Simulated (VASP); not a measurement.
HgS: relaxation of cell and atoms with vdW-DF2

Crystal: HgS.

```
CELL_PARAMETERS angstrom
0.00000 2.92585 2.92585
2.92585 0.00000 2.92585
2.92585 2.92585 0.00000
ATOMIC_POSITIONS crystal
Hg 0.00000 0.00000 0.00000
S 0.75000 0.75000 0.75000
```

Measurements of this composition are mostly on another form, of space group No. 152.

| Property | Result |
| --- | --- |
| Program | VASP 6.6.1 |
| Task | relaxation of cell and atoms |
| Functional | vdW-DF2 |
| Potentials or basis | VASP PAW PBE potentials, release 64 (Hg, S) |
| Cutoff | 600 eV |
| k mesh | 8 × 8 × 8 |
| Occupations | fermi-dirac, width 0.05 eV |
| Spin | no spin polarisation |
| Further INCAR settings | ALGO = Fast; EDIFF = 1e-06; IBRION = 2; EDIFFG = -0.01; NSW = 60; ISIF = 3 |

* Relaxed volume: 29.77 Å³/atom
* Relaxed cell: a = 4.383 Å, b = 4.383 Å, c = 4.383 Å, α = 60.00°, β = 60.00°, γ = 60.00°
* Space group after relaxing (to 0.05 Å): F-43m (No. 216)
* Energy gained by relaxing: 129.2 meV/atom
* Ionic steps: 4
* Pressure after relaxing: 0.0 GPa
* Band gap on the k mesh: none (metal or under the smearing width)

The path:
| step | energy change (eV) | largest force (eV/Å) | pressure (GPa) | volume (Å³) |
| --- | --- | --- | --- | --- |
| 1 | 0.0000 | 0.0000 | 10.47 | 50.09 |
| 2 | -0.2357 | 0.0000 | -1.90 | 62.92 |
| 3 | -0.2584 | 0.0000 | 0.09 | 59.35 |
| 4 | -0.2584 | 0.0000 | -0.05 | 59.55 |

Final structure:
```yaml
crystal:
  lattice:
    - [0.00000, 3.09942, 3.09942]
    - [3.09942, 0.00000, 3.09942]
    - [3.09942, 3.09942, 0.00000]
  atoms:
    - { symbol: Hg, position: [0.00000, 0.00000, 0.00000] }
    - { symbol: S, position: [0.75000, 0.75000, 0.75000] }
```

Levels at points of the mesh, in eV from the Fermi level:
| k point | band 7 | band 8 | band 9 | band 10 | band 11 | band 12 |
| --- | --- | --- | --- | --- | --- | --- |
| (0.00, 0.00, 0.00) | -0.95 | -0.08 | -0.08 | -0.08 | 6.14 | 6.14 |
| (0.50, 0.00, 0.00) | -4.45 | -0.75 | -0.75 | 1.29 | 6.20 | 6.71 |
| (0.50, 0.50, 0.00) | -4.16 | -1.73 | -1.73 | 2.75 | 3.52 | 7.94 |

Run time: 4.4 min on 1 thread of Intel(R) Xeon(R) 6975P-C (Granite Rapids) (shared host), peak memory 0.48 GiB.

Caveat: the volume moved by over 15 % at a fixed basis, so the end points are rough; the PAW data sets were made with another functional, which shifts forces and pressure a little; the volume moved by +19 % from the deposited cell, more than functionals usually miss. Zero-point motion and thermal expansion aren't in these numbers.
